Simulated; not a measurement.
A sublattice moved along a line in Ca2ZnN2

Theory: DFT PBE, scalar-relativistic, plane waves, PAW. The runs took a 420 eV cutoff, a Γ-centred 10×10×10 mesh and Gaussian smearing (0.05 eV). No spin polarisation. Energies are free energies at this smearing, counted from the undisturbed cell; pressure is positive in compression.

Zero of the scan (as given, not relaxed at this level; it stands at 0.0 GPa, and it needn't be the usual structure):

```yaml
crystal:
  lattice:
    - [-1.79175, 1.79175, 6.32915]
    - [1.79175, -1.79175, 6.32915]
    - [1.79175, 1.79175, -6.32915]
  atoms:
    - { symbol: Ca, position: [0.33600, 0.33600, 0.00000] }
    - { symbol: Ca, position: [0.66400, 0.66400, 0.00000] }
    - { symbol: Zn, position: [0.00000, 0.00000, 0.00000] }
    - { symbol: N, position: [0.14550, 0.14550, 0.00000] }
    - { symbol: N, position: [0.85450, 0.85450, 0.00000] }
```

Every Ca atom is moved by x along the Cartesian unit vector (-0.547, -0.547, 0.634); the cell and all other atoms stay fixed.

```tsv
x (Å)	ΔE (meV/cell)
-0.2000	148.7
-0.1000	36.4
0.0000	0.0
0.1500	82.7
```

(1) Predict the force along x on the moved atoms (eV/Å) at each point.

Results:

(1)
```
  x (Å) force along x on the moved atoms (eV/Å)
-0.2000                                     1.53
-0.1000                                     0.73
 0.0000                                     0.00
 0.1500                                    -1.12
```

Run times: 4 of the runs behind this (PBE single point; inputs of 5 atoms) took 8.3 to 40 s of wall time each, on one thread (processor not recorded). The program was a development build.
